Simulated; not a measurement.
NbPd$_{3}$, one cell by several methods

```
Nb Pd
1.0
    -1.93500    1.93500    3.98000
     1.93500   -1.93500    3.98000
     1.93500    1.93500   -3.98000
Nb Pd
1 3
Cartesian
  0.0000 0.0000 0.0000
  0.0000 1.9350 1.9900
  1.9350 0.0000 1.9900
  0.0000 0.0000 3.9800
```

Atom numbers follow the list: Nb1, Pd2, Pd3, Pd4.

The conventional cell has a = 3.870 Å, b = 3.870 Å, c = 7.960 Å, α = 90.00°, β = 90.00°, γ = 90.00°. Around Nb (atom 1) lie 12 Pd at 2.74 to 2.78 Å. Pd (atom 2) is surrounded by 8 Pd at 2.74 to 2.78 Å and 4 Nb at 2.78 Å. Pd (atom 4) has 4 Nb at 2.74 Å and 8 Pd at 2.78 Å as nearest neighbours.

The geometry is COD entry 1522416, unchecked; take it as a test cell.

Spin polarisation is left out, and whether a magnetic state lies lower isn't shown here.

All numbers are computed: DFT, PBE, PAW with the program's default frozen-core files, scalar-relativistic; DFT, PBE, all-electron PAW with datasets made for the crystal, scalar-relativistic; DFT, PBE, all-electron LAPW, scalar-relativistic.

For PAW: a Γ-centred 15×15×15 k mesh, Fermi–Dirac smearing of 0.03 eV, cutoff 420 eV, no spin polarisation. The crystal-made all-electron datasets (AE datasets) take a cutoff of 260 eV at this cell. LAPW targets a basis error of 0.5 meV/atom. The runs share mesh, smearing and spin set-up. Plane-wave (PAW) pressures include the program's estimate of the Pulay term.

Stress and pressure are positive in compression.

No spin–orbit coupling: at heavy atoms the gradients can be off by tens of per cent for that reason.

In a metal, gradients converge slowly with the k mesh: the values move by tens of per cent from one mesh to another, at times in sign, so only the comparison on one mesh counts.

Levels count from the Fermi level.

```
                             quantity     PAW  AE datasets    LAPW
                       pressure (GPa)   10.21        10.18   10.18
                      stress xx (GPa)   10.31        10.27   10.27
                      stress zz (GPa)   10.02         9.99    9.99
       highest filled level at M (eV)  -0.367       -0.369  -0.369
         lowest empty level at M (eV)   1.581        1.581   1.581
       highest filled level at Γ (eV)  -0.365       -0.367  -0.367
         lowest empty level at Γ (eV)   0.643        0.643   0.643
       highest filled level at P (eV)  -1.435       -1.433  -1.433
         lowest empty level at P (eV)   0.851        0.850   0.850
field gradient Vzz at Nb1 (10²¹ V/m²)   -2.22        -2.26       –
field gradient Vzz at Pd2 (10²¹ V/m²)    1.72         1.72       –
field gradient Vzz at Pd4 (10²¹ V/m²)  -11.66       -11.62       –
```

PAW's pressure differs from the LAPW value by +0.04 GPa.

Run times: 3 timed runs behind this (inputs of 4 atoms) took 49 s to 5 min of wall time each, on one thread (processor not recorded). Launch command: `dft run input.yaml --threads 1 --pin off --max-ram 3072MiB --backend cpu --events-out ev --progress --plain --runs-dir out`. The program was a development build.
